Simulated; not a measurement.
Something may be wrong with this calculation of FePbO3.

The input input.yaml:

```yaml
crystal:
  lattice:
    - [3.947544, 0.0, 0.0]
    - [0.0, 3.947544, 0.0]
    - [0.0, 0.0, 3.947544]
  atoms:
    - { symbol: Pb, position: [0.0, 0.0, 0.0] }
    - { symbol: Fe, position: [0.5, 0.5, 0.5], spin: 3.0 }
    - { symbol: O, position: [0.0, 0.5, 0.5] }
    - { symbol: O, position: [0.5, 0.0, 0.5] }
    - { symbol: O, position: [0.5, 0.5, 0.0] }
hamiltonian:
  xc: pbesol
  pseudopotentials: { kind: nc }
magnetization:
  spin_polarized: true
  spin_orbit: true
kpoints:
  mp_grid: { grid: [7, 7, 7] }
  band_path:
    path:
      - [[0.0, 0.0, 0.0], [0.0, 0.5, 0.0], [0.5, 0.5, 0.0], [0.0, 0.0, 0.0], [0.5, 0.5, 0.5], [0.0, 0.5, 0.0]]
      - [[0.5, 0.5, 0.0], [0.5, 0.5, 0.5]]
    npoints: 14
scf:
  occupations: { method: fermi_dirac, width: 0.05 }
  n_extra_bands: 12
  max_iter: 50
output:
  forces: true
  stress: true
  eigenvalues: true
  fatbands: false
```

Potentials or basis: as the typed override names.

Command:

```sh
$ dft run input.yaml --threads 2 --pin off --max-ram 5632MiB --backend cpu --events-out ev --progress --plain --runs-dir out
```

Output:

```text
Error: 2 input errors — fix all and re-run
  1. inconsistent input (magnetization.spin_orbit, magnetization.noncollinear): true requires noncollinear: true — spin–orbit coupling acts on 2-spinor wavefunctions; set both flags
  2. inconsistent input (magnetization.spin_orbit, hamiltonian.pseudopotentials.kind): true requires a fully-relativistic hamiltonian.pseudopotentials.kind (nc_fr or paw_fr), or kind: all_electron without datasets and paw, which then solves Dirac's equation on LAPW. paw_fr resolves this project's PAW files (source: dft) by j as it reads them
```

**Question.** What happened, and what is wrong with the input?

**Answer.** The program refused the input. The input holds a flaw that was put in on purpose: spin-orbit coupling on scalar files (magnetization = spin_polarized True, spin_orbit True; hamiltonian.pseudopotentials = kind nc).
